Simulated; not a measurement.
**WN2: a single-point run**

Aim: a sound single-point run of WN2. The structure is shown as the input types it.

Method: density functional or hybrid calculation with the settings of its input, plane waves (as first typed).

**1. The system as given**

It takes space group P6_3/mmc (No. 194, hexagonal). The conventional cell has a = 2.916 Å, b = 2.916 Å, c = 7.747 Å, α = 90.00°, β = 90.00°, γ = 120.00°. W (site symmetry -6m2) is surrounded by 6 N at 2.09 Å. N (site symmetry 3m) has 1 N at 1.40 Å as nearest neighbours.

As a file:

```
W N
1.0
     2.91597    0.00000    0.00000
    -1.45799    2.52530    0.00000
     0.00000    0.00000    7.74671
W N
2 4
Direct
  0.33333 0.66667 0.75000
  0.66667 0.33333 0.25000
  0.00000 0.00000 0.90951
  0.00000 0.00000 0.09049
  0.00000 0.00000 0.40951
  0.00000 0.00000 0.59049
```

**2. Input and run**

input.yaml

```yaml
crystal:
  lattice:
    - [2.9159708062, 0.0, 0.0]
    - [-1.4579854031, 2.5253047948, 0.0]
    - [0.0, 0.0, 7.7467071269]
  atoms:
    - { symbol: W, position: [0.3333333333, 0.6666666667, 0.75] }
    - { symbol: W, position: [0.6666666667, 0.3333333333, 0.25] }
    - { symbol: "N", position: [0.0, 0.0, 0.909512655] }
    - { symbol: "N", position: [0.0, 0.0, 0.090487345] }
    - { symbol: "N", position: [0.0, 0.0, 0.409512655] }
    - { symbol: "N", position: [0.0, 0.0, 0.590487345] }
kpoints:
  mp_grid: { grid: [9, 9, 2] }
hamiltonian:
  xc: r2scan
scf:
  occupations: { method: fixed }
  n_extra_bands: 5
  max_iter: 95
output:
  forces: true
  stress: true
  eigenvalues: true
basis:
  ecutwfc: 120
```

Run with:

```console
$ dft run input.yaml --threads 4 --pin off --max-ram 4608MiB --backend cpu --events-out ev --progress --plain --runs-dir out
```

Q: Will this input give a usable result? If not, why, and what should change?

The program finished normally, with warnings (band overlap at count, cutoff below recommended, metallic iterate). It gives a pressure of 44 GPa and a largest force of 9.8 eV/Å, which is large; a structure far from rest gives such values too, whatever the setting.

The suspect setting: basis.ecutwfc is 120. The cutoff lies far under what these potentials need. The potentials' recommended cutoff is 500 eV.

Run again and compare: delete basis.ecutwfc (the default then holds).

Cost: of two timed runs behind this (inputs of 6 atoms), the shorter needed 1.8 s of wall time and the longer 4 s, on 4 threads of Intel Xeon at 2.5 GHz (Skylake/Cascade Lake). For example: r2SCAN single point, 4 s. The hosts were shared, so the times are rough. The program was a development build.
